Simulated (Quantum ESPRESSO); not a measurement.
# CaNi3 (R-3m) in Quantum ESPRESSO: settings compared

Aim: see how the results for CaNi3 move with the level of theory and the settings. Levels: LDA, PBE. Tasks: band structure.

Program: Quantum ESPRESSO 7.5. These are calculated values, not measurements. Logs are shortened: lines on timing, memory, paths and dates and some standing lists are left out, and cuts for length are marked.

## (1) Starting point

The structure is trigonal, space group R-3m (No. 166). The conventional cell has a = 4.977 Å, b = 4.977 Å, c = 23.991 Å, α = 90.00°, β = 90.00°, γ = 120.00°. Ni (site symmetry -3m) is surrounded by 6 Ni at 2.50 Å. Ni (site symmetry 3m) is surrounded by 6 Ni at 2.41 to 2.43 Å. Around Ni (site symmetry m) lie 7 Ni at 2.41 to 2.50 Å. Around Ca (site symmetry -3m) lie 18 Ni at 2.87 to 3.16 Å. Ca (site symmetry 3m) is surrounded by 12 Ni at 2.87 to 3.05 Å and 3 Ca at 3.14 Å.

The cell is a database's computed one.

## (2) Band structure, LDA, collinear spin, ferromagnetic start

File pw.in:

```
&CONTROL
  calculation = 'scf'
  prefix = 'pwscf'
  outdir = './tmp'
  pseudo_dir = './pseudo'
  tprnfor = .true.
  tstress = .true.
  disk_io = 'low'
/
&SYSTEM
  ibrav = 0
  A = 8.49766395
  nat = 12
  ntyp = 2
  ecutwfc = 45
  ecutrho = 360
  nbnd = 123
  occupations = 'smearing'
  smearing = 'fd'
  degauss = 0.00367493
  nspin = 2
  starting_magnetization(1) = 0.0556
  starting_magnetization(2) = 0
/
&ELECTRONS
  conv_thr = 2.4d-09
  electron_maxstep = 120
  mixing_beta = 0.3
/
ATOMIC_SPECIES
Ni    58.6934 ni_lda_v1.4.uspp.F.UPF
Ca    40.0780 ca_lda_v1.uspp.F.UPF
CELL_PARAMETERS alat
   0.2928534341    0.1690790090    0.9410893449
  -0.2928534341    0.1690790090    0.9410893449
   0.0000000000   -0.3381580180    0.9410893449
ATOMIC_POSITIONS alat
Ni     0.0000000000    0.0000000000    1.4116340174
Ni     0.0000000000    0.0000000000    0.9388307211
Ni     0.0000000000    0.0000000000    1.8844373137
Ni     0.1457076154   -0.0841243310    1.1698248746
Ni     0.0000000000    0.1682486620    1.1698248746
Ni    -0.1457076154   -0.0841243310    1.1698248746
Ni    -0.1457076154    0.0841243310    1.6534431602
Ni     0.0000000000   -0.1682486620    1.6534431602
Ni     0.1457076154    0.0841243310    1.6534431602
Ca     0.0000000000    0.0000000000    0.0000000000
Ca     0.0000000000    0.0000000000    0.3961195533
Ca     0.0000000000    0.0000000000    2.4271484814
K_POINTS automatic
3 3 3 0 0 0
```

File bands.in:

```
&CONTROL
  calculation = 'bands'
  prefix = 'pwscf'
  outdir = './tmp'
  pseudo_dir = './pseudo'
  disk_io = 'low'
  verbosity = 'high'
/
&SYSTEM
  ibrav = 0
  A = 8.49766395
  nat = 12
  ntyp = 2
  ecutwfc = 45
  ecutrho = 360
  nbnd = 123
  occupations = 'smearing'
  smearing = 'fd'
  degauss = 0.00367493
  nspin = 2
  starting_magnetization(1) = 0.0556
  starting_magnetization(2) = 0
/
&ELECTRONS
  conv_thr = 1d-08
  electron_maxstep = 120
  mixing_beta = 0.3
  diago_full_acc = .true.
/
ATOMIC_SPECIES
Ni    58.6934 ni_lda_v1.4.uspp.F.UPF
Ca    40.0780 ca_lda_v1.uspp.F.UPF
CELL_PARAMETERS alat
   0.2928534341    0.1690790090    0.9410893449
  -0.2928534341    0.1690790090    0.9410893449
   0.0000000000   -0.3381580180    0.9410893449
ATOMIC_POSITIONS alat
Ni     0.0000000000    0.0000000000    1.4116340174
Ni     0.0000000000    0.0000000000    0.9388307211
Ni     0.0000000000    0.0000000000    1.8844373137
Ni     0.1457076154   -0.0841243310    1.1698248746
Ni     0.0000000000    0.1682486620    1.1698248746
Ni    -0.1457076154   -0.0841243310    1.1698248746
Ni    -0.1457076154    0.0841243310    1.6534431602
Ni     0.0000000000   -0.1682486620    1.6534431602
Ni     0.1457076154    0.0841243310    1.6534431602
Ca     0.0000000000    0.0000000000    0.0000000000
Ca     0.0000000000    0.0000000000    0.3961195533
Ca     0.0000000000    0.0000000000    2.4271484814
K_POINTS crystal
60
 0.0000000000  0.0000000000  0.0000000000 1
 0.0625000000  0.0000000000  0.0000000000 1
 0.1250000000  0.0000000000  0.0000000000 1
 0.1875000000  0.0000000000  0.0000000000 1
 0.2500000000  0.0000000000  0.0000000000 1
 0.3125000000  0.0000000000  0.0000000000 1
 0.3750000000  0.0000000000  0.0000000000 1
 0.4375000000  0.0000000000  0.0000000000 1
 0.5000000000  0.0000000000  0.0000000000 1
 0.5000000000  0.0376371762 -0.0376371762 1
 0.5000000000  0.0752743525 -0.0752743525 1
 0.5000000000  0.1129115287 -0.1129115287 1
 0.5000000000  0.1505487050 -0.1505487050 1
 0.5000000000  0.1881858812 -0.1881858812 1
 0.8118141188  0.5000000000  0.1881858812 1
 0.7771681056  0.5000000000  0.2228318944 1
 0.7425220924  0.5000000000  0.2574779076 1
 0.7078760792  0.5000000000  0.2921239208 1
 0.6732300660  0.5000000000  0.3267699340 1
 0.6385840528  0.5000000000  0.3614159472 1
 0.6039380396  0.5000000000  0.3960619604 1
 0.5692920264  0.5000000000  0.4307079736 1
 0.5346460132  0.5000000000  0.4653539868 1
 0.5000000000  0.5000000000  0.5000000000 1
 0.3750000000  0.3750000000  0.3750000000 1
 0.2500000000  0.2500000000  0.2500000000 1
 0.1250000000  0.1250000000  0.1250000000 1
 0.0000000000  0.0000000000  0.0000000000 1
 0.0312811764  0.0000000000 -0.0312811764 1
 0.0625623528  0.0000000000 -0.0625623528 1
 0.0938435293  0.0000000000 -0.0938435293 1
 0.1251247057  0.0000000000 -0.1251247057 1
 0.1564058821  0.0000000000 -0.1564058821 1
 0.1876870585  0.0000000000 -0.1876870585 1
 0.2189682349  0.0000000000 -0.2189682349 1
 0.2502494114  0.0000000000 -0.2502494114 1
 0.2815305878  0.0000000000 -0.2815305878 1
 0.3128117642  0.0000000000 -0.3128117642 1
 0.3440929406  0.0000000000 -0.3440929406 1
 0.6559070594  0.3440929406  0.0000000000 1
 0.6247256475  0.3752743525  0.0000000000 1
 0.5935442356  0.4064557644  0.0000000000 1
 0.5623628238  0.4376371762  0.0000000000 1
 0.5311814119  0.4688185881  0.0000000000 1
 0.5000000000  0.5000000000  0.0000000000 1
 0.6559070594  0.6559070594  0.1881858812 1
 0.6403163534  0.6403163534  0.2193672931 1
 0.6247256475  0.6247256475  0.2505487050 1
 0.6091349416  0.6091349416  0.2817301169 1
 0.5935442356  0.5935442356  0.3129115287 1
 0.5779535297  0.5779535297  0.3440929406 1
 0.5623628238  0.5623628238  0.3752743525 1
 0.5467721178  0.5467721178  0.4064557644 1
 0.5311814119  0.5311814119  0.4376371762 1
 0.5155907059  0.5155907059  0.4688185881 1
 0.5000000000  0.5000000000  0.5000000000 1
 0.5000000000  0.0000000000  0.0000000000 1
 0.6039380396  0.1146976469  0.1146976469 1
 0.7078760792  0.2293952937  0.2293952937 1
 0.8118141188  0.3440929406  0.3440929406 1
```

Potentials or basis: GBRV 1.5 LDA.

Started as:

```console
$ OMP_NUM_THREADS=1 mpirun -n 2 pw.x -nk 2 -in pw.in > pw.out
$ OMP_NUM_THREADS=1 mpirun -n 2 pw.x -nk 2 -in bands.in > bands.out
```

pw.out:

```text
This program is part of the open-source Quantum ESPRESSO suite
     for quantum simulation of materials; please cite
[... 6 lines left out ...]
     using ibrav=0 with symmetry is DISCOURAGED, use correct ibrav instead

     K-points division:     npool     =       2
     Subspace diagonalization in iterative solution of the eigenvalue problem:
     a serial algorithm will be used

     G-vector sticks info
     --------------------
     sticks:   dense  smooth     PW     G-vecs:    dense   smooth      PW
     Sum        4133    2069    597               133495    47219    7397

     Using Slab Decomposition

     bravais-lattice index     =            0
     lattice parameter (alat)  =      16.0583  a.u.
     unit-cell volume          =    1157.7569 (a.u.)^3
     number of atoms/cell      =           12
     number of atomic types    =            2
     number of electrons       =       192.00
     number of Kohn-Sham states=          123
     kinetic-energy cutoff     =      45.0000  Ry
     charge density cutoff     =     360.0000  Ry
     scf convergence threshold =      2.4E-09
     mixing beta               =       0.3000
     number of iterations used =            8  plain     mixing
     Exchange-correlation= SLA  PZ   NOGX NOGC
                           (   1   1   0   0   0   0   0)

     celldm(1)=  16.058258  celldm(2)=   0.000000  celldm(3)=   0.000000
     celldm(4)=   0.000000  celldm(5)=   0.000000  celldm(6)=   0.000000

     crystal axes: (cart. coord. in units of alat)
               a(1) = (   0.292853   0.169079   0.941089 )
               a(2) = (  -0.292853   0.169079   0.941089 )
               a(3) = (   0.000000  -0.338158   0.941089 )

     reciprocal axes: (cart. coord. in units 2 pi/alat)
               b(1) = (  1.707339  0.985732  0.354199 )
               b(2) = ( -1.707339  0.985732  0.354199 )
               b(3) = (  0.000000 -1.971465  0.354199 )

     PseudoPot. # 1 for Ni read from file:
     ni_lda_v1.4.uspp.F.UPF
     Pseudo is Ultrasoft + core correction, Zval = 18.0
     Generated by new atomic code, or converted to UPF format
     Using radial grid of  865 points,  6 beta functions with:
                l(1) =   0
                l(2) =   0
                l(3) =   1
                l(4) =   1
                l(5) =   2
                l(6) =   2
     Q(r) pseudized with 10 coefficients,  rinner =    0.980   0.980   0.980
                                                       0.980   0.980

     PseudoPot. # 2 for Ca read from file:
     ca_lda_v1.uspp.F.UPF
     Pseudo is Ultrasoft + core correction, Zval = 10.0
     Generated by new atomic code, or converted to UPF format
     Using radial grid of  845 points,  6 beta functions with:
                l(1) =   0
                l(2) =   0
                l(3) =   1
                l(4) =   1
                l(5) =   2
                l(6) =   2
     Q(r) pseudized with  8 coefficients,  rinner =    1.500   1.500   1.500
[... 466 lines left out ...]
    14.3953  14.4337  14.7015  14.9836  14.9836  15.2265  15.2265  15.2286
    15.2286  15.3534  15.3534  16.3081  16.3081  16.6834  19.0569  19.4237
    19.4237  19.8909  20.4209  20.4209  20.7148  20.7148  21.1281  21.3063
    21.3063  21.4447  21.4447

          k = 0.0000-0.6572 0.1181 (  5901 PWs)   bands (ev):

   -88.4823 -88.4809 -88.4708 -88.4707 -88.4668 -88.4668 -88.4049 -88.2940
   -88.2934 -49.4875 -49.4745 -49.4140 -49.3923 -49.3818 -49.3671 -49.3636
   -49.3317 -49.3197 -49.3093 -49.3016 -49.2998 -49.2939 -49.2585 -49.2409
   -49.2406 -49.2290 -49.2285 -49.2277 -49.1998 -49.1996 -49.1863 -49.1861
   -49.0476 -49.0460 -49.0408 -49.0386 -26.0301 -25.9636 -25.9411  -7.5852
    -7.5735  -7.4499  -7.4118  -7.2705  -7.2622  -7.1944  -7.1865  -7.1774
     7.0643   8.6069   9.3205   9.5462  10.1467  10.2884  10.5126  10.5255
    10.6648  10.7329  10.7804  10.8614  10.9513  11.0849  11.1714  11.2038
    11.3361  11.4115  11.4138  11.5209  11.5666  11.5975  11.6396  11.8008
    11.8644  11.9355  11.9527  12.0212  12.1436  12.1585  12.2248  12.2309
    12.2908  12.4377  12.6012  12.6653  12.6840  12.7417  12.7762  12.8894
    12.9057  12.9368  12.9516  13.1398  13.1766  13.1799  13.2244  13.3240
    13.6818  13.6887  14.6796  15.0031  15.0379  15.2304  15.2580  15.6086
    16.2143  16.4671  16.5414  16.5909  17.0259  17.5833  18.5146  18.7193
    18.9853  19.1732  19.5223  19.5975  19.8529  19.9677  20.9086  21.6075
    21.8621  22.3464  22.5225

          k =-0.5691-0.3286 0.2361 (  5906 PWs)   bands (ev):

   -88.4821 -88.4811 -88.4709 -88.4706 -88.4668 -88.4668 -88.4049 -88.2940
   -88.2934 -49.4915 -49.4685 -49.4132 -49.3993 -49.3744 -49.3666 -49.3643
   -49.3430 -49.3206 -49.3050 -49.3016 -49.2947 -49.2914 -49.2594 -49.2416
   -49.2400 -49.2291 -49.2290 -49.2286 -49.1997 -49.1996 -49.1867 -49.1861
   -49.0475 -49.0461 -49.0408 -49.0386 -26.0294 -25.9662 -25.9391  -7.5753
    -7.5741  -7.4963  -7.3504  -7.2743  -7.2591  -7.2432  -7.1799  -7.1590
     7.1468   8.3178   9.3354   9.8441  10.1100  10.1813  10.4055  10.5569
    10.7142  10.8414  10.8454  10.9234  10.9820  11.0429  11.1069  11.2173
    11.2458  11.4103  11.4812  11.5612  11.5702  11.5886  11.6448  11.7056
    11.8087  11.8708  11.8850  12.0630  12.1572  12.1732  12.2835  12.2926
    12.4037  12.4292  12.5967  12.6203  12.6605  12.7369  12.8441  12.9091
    12.9506  12.9513  12.9602  12.9817  13.1739  13.1969  13.2061  13.5561
    13.5573  13.6843  14.4060  14.8959  15.0107  15.2744  15.5768  15.7067
    15.8056  16.2807  16.4970  16.8749  16.9798  17.9333  18.6394  18.6652
    18.9471  19.0236  19.3591  19.6060  19.6186  20.3731  21.2505  21.3912
    21.7332  21.7583  22.1630

          k =-0.5691 0.9857-0.0000 (  5910 PWs)   bands (ev):

   -88.4773 -88.4767 -88.4754 -88.4754 -88.4668 -88.4668 -88.4048 -88.2937
   -88.2937 -49.4544 -49.4490 -49.4386 -49.4258 -49.3681 -49.3605 -49.3603
   -49.3503 -49.3233 -49.3090 -49.2986 -49.2944 -49.2901 -49.2470 -49.2465
   -49.2437 -49.2406 -49.2168 -49.2167 -49.2139 -49.2139 -49.1863 -49.1860
   -49.0480 -49.0436 -49.0435 -49.0380 -25.9984 -25.9957 -25.9402  -7.6177
    -7.5518  -7.5147  -7.3588  -7.2688  -7.2688  -7.2268  -7.1663  -7.1512
     8.2286   8.4828   9.0731   9.5603  10.2691  10.4169  10.4812  10.6395
    10.6862  10.7002  10.7966  10.9516  11.0008  11.0943  11.1025  11.2257
    11.3122  11.3161  11.3338  11.4237  11.5247  11.5877  11.6070  11.6619
    11.7732  11.7977  11.8138  11.8806  11.9917  12.0648  12.1296  12.2269
    12.3379  12.3523  12.4585  12.4794  12.5590  12.6347  12.6578  12.7304
    12.9364  12.9898  13.0547  13.0856  13.0977  13.1310  13.2273  13.2466
    13.4193  13.6155  13.9969  14.2701  15.1127  15.2161  16.3258  16.3289
    16.4440  16.5435  16.7838  17.1397  17.1932  17.5164  18.1281  18.4438
    18.7152  18.9398  19.1094  19.4387  19.6063  20.7826  21.1672  21.3245
    22.2988  22.3045  22.6999
[... 24 lines left out ...]
   -49.3539 -49.3188 -49.3067 -49.3015 -49.2915 -49.2875 -49.2571 -49.2426
   -49.2402 -49.2316 -49.2288 -49.2287 -49.1998 -49.1996 -49.1867 -49.1862
   -49.0475 -49.0460 -49.0408 -49.0386 -26.0286 -25.9687 -25.9375  -7.5740
    -7.5718  -7.5063  -7.3318  -7.2735  -7.2594  -7.2568  -7.1797  -7.1584
     7.3695   7.9038   9.3143   9.9669  10.1027  10.2252  10.4112  10.5666
    10.7428  10.7866  10.8932  10.9518  11.0444  11.0884  11.1302  11.2022
    11.2065  11.3842  11.3904  11.4720  11.5409  11.5861  11.6077  11.7453
    11.9238  11.9681  12.0597  12.0705  12.1622  12.1886  12.2923  12.2968
    12.3832  12.4242  12.5679  12.6053  12.6539  12.7529  12.7737  12.8132
    12.8488  12.9484  12.9656  13.0342  13.1987  13.2053  13.4287  13.5201
    13.6894  14.1117  14.2429  14.4180  14.8900  15.0591  15.3091  15.5112
    15.6898  16.4651  16.7066  17.0822  17.4588  17.5636  18.4484  18.4909
    19.0640  19.1640  19.4158  19.5485  19.6526  20.3733  20.6664  21.8769
    21.9445  22.3720  22.5628

     the Fermi energy is    13.4417 ev

!    total energy              =   -3313.68582996 Ry
     estimated scf accuracy    <          1.5E-09 Ry
     smearing contrib. (-TS)   =      -0.00731614 Ry
     internal energy E=F+TS    =   -3313.67851382 Ry

     The total energy is F=E-TS. E is the sum of the following terms:
     one-electron contribution =   -2370.45054291 Ry
     hartree contribution      =    1278.38894102 Ry
     xc contribution           =    -350.86175813 Ry
     ewald contribution        =   -1870.75515380 Ry

     total magnetization       =     1.54 Bohr mag/cell
     absolute magnetization    =     1.96 Bohr mag/cell

     convergence has been achieved in  27 iterations

     Forces acting on atoms (cartesian axes, Ry/au):

     atom    1 type  1   force =    -0.00000000   -0.00000000   -0.00000000
     atom    2 type  1   force =    -0.00000000   -0.00000000   -0.00170758
     atom    3 type  1   force =     0.00000000   -0.00000000    0.00170758
     atom    4 type  1   force =    -0.00277050    0.00159955   -0.00500462
     atom    5 type  1   force =    -0.00000000   -0.00319910   -0.00500462
     atom    6 type  1   force =     0.00277050    0.00159955   -0.00500462
     atom    7 type  1   force =     0.00277050   -0.00159955    0.00500462
     atom    8 type  1   force =     0.00000000    0.00319910    0.00500462
     atom    9 type  1   force =    -0.00277050   -0.00159955    0.00500462
     atom   10 type  2   force =     0.00000000    0.00000000    0.00000000
     atom   11 type  2   force =    -0.00000000   -0.00000000   -0.00113088
     atom   12 type  2   force =     0.00000000   -0.00000000    0.00113088

     Total force =     0.014835     Total SCF correction =     0.000043

     Computing stress (Cartesian axis) and pressure

          total   stress  (Ry/bohr**3)                   (kbar)     P=      -88.75
  -0.00061681   0.00000000  -0.00000000          -90.74        0.00       -0.00
   0.00000000  -0.00061681   0.00000000            0.00      -90.74        0.00
  -0.00000000   0.00000000  -0.00057623           -0.00        0.00      -84.77

=------------------------------------------------------------------------------=
   JOB DONE.
=------------------------------------------------------------------------------=
```

Run time: 29 min. Hardware: 2 MPI ranks of Arm Neoverse V2, shared host; peak memory 1.8 GiB.

What came out:

```yaml
Free_energy: -45084.9925 eV
Pressure: -8.9 GPa
Largest_force: 0.153 eV/Å
Band_gap_on_the_k_mesh: none (metal or under the smearing width)
Net_moment: 1.54 μB per cell
Absolute_moment: 1.96 μB per cell
Site_moments: Ni +0.12, +0.29, +0.17; Ca -0.02 μB
Valence_electrons_inside_the_program's_atomic_spheres: Ni 16.52, 16.53; Ca 8.35, 8.42
```

Forces on the atoms (eV/Å):
```
Ni   0.000  0.000  0.000
Ni   0.000  0.000 -0.044
Ni   0.000  0.000  0.044
Ni  -0.071  0.041 -0.129
Ni   0.000 -0.082 -0.129
Ni   0.071  0.041 -0.129
Ni   0.071 -0.041  0.129
Ni   0.000  0.082  0.129
Ni  -0.071 -0.041  0.129
Ca   0.000  0.000  0.000
Ca   0.000  0.000 -0.029
Ca   0.000  0.000  0.029
```

Stress tensor (GPa, compression positive):
```
-9.07  0.00  0.00
 0.00 -9.07  0.00
 0.00  0.00 -8.48
```

Levels at the corners of the path, in eV from the Fermi level:
Spin up:
| point | band 94 | band 95 | band 96 | band 97 | band 98 | band 99 | band 100 | band 101 |
| --- | --- | --- | --- | --- | --- | --- | --- | --- |
| Γ | -0.13 | 0.10 | 0.10 | 0.94 | 0.96 | 1.15 | 1.46 | 1.46 |
| L | -0.48 | -0.40 | -0.37 | -0.02 | 0.60 | 0.73 | 1.28 | 1.50 |
| B1 | -0.54 | -0.39 | -0.38 | -0.17 | -0.09 | 0.32 | 0.98 | 1.19 |
| B | -0.54 | -0.39 | -0.38 | -0.17 | -0.09 | 0.32 | 0.98 | 1.19 |
| Z | 0.01 | 0.01 | 0.10 | 0.10 | 0.93 | 1.00 | 1.00 | 1.29 |
| Γ | -0.13 | 0.10 | 0.10 | 0.94 | 0.96 | 1.15 | 1.46 | 1.46 |
| X | -0.54 | -0.43 | -0.38 | -0.19 | -0.11 | 0.41 | 0.74 | 1.57 |
| Q | -0.54 | -0.43 | -0.38 | -0.19 | -0.11 | 0.41 | 0.74 | 1.57 |
| F | -0.49 | -0.45 | -0.19 | 0.05 | 0.53 | 0.62 | 1.13 | 1.53 |
| P1 | -0.49 | -0.38 | -0.19 | 0.02 | 0.38 | 0.77 | 1.36 | 1.44 |
| Z | 0.01 | 0.01 | 0.10 | 0.10 | 0.93 | 1.00 | 1.00 | 1.29 |
| L | -0.48 | -0.40 | -0.37 | -0.02 | 0.60 | 0.73 | 1.28 | 1.50 |
| P | -0.49 | -0.38 | -0.20 | 0.02 | 0.38 | 0.77 | 1.36 | 1.44 |
Spin down:
```csv
point,band 93,band 94,band 95,band 96,band 97,band 98
Γ,0.12,0.12,0.29,0.29,0.96,1.00
L,-0.31,-0.28,-0.18,-0.15,0.25,0.73
B1,-0.34,-0.31,-0.19,-0.16,0.01,0.17
B,-0.34,-0.31,-0.19,-0.16,0.01,0.17
Z,-0.19,0.23,0.23,0.29,0.29,0.95
Γ,0.12,0.12,0.29,0.29,0.96,1.00
X,-0.34,-0.32,-0.22,-0.17,-0.02,0.17
Q,-0.35,-0.32,-0.22,-0.17,-0.02,0.17
F,-0.38,-0.27,-0.25,0.11,0.27,0.65
P1,-0.37,-0.28,-0.18,0.09,0.25,0.54
Z,-0.19,0.23,0.23,0.29,0.29,0.95
L,-0.31,-0.28,-0.18,-0.15,0.25,0.73
P,-0.37,-0.28,-0.18,0.09,0.25,0.54
```

Caveat: the k mesh is coarse (spacing up to 0.49 Å⁻¹), so the values aren't converged.

[end of part 1 of 2]
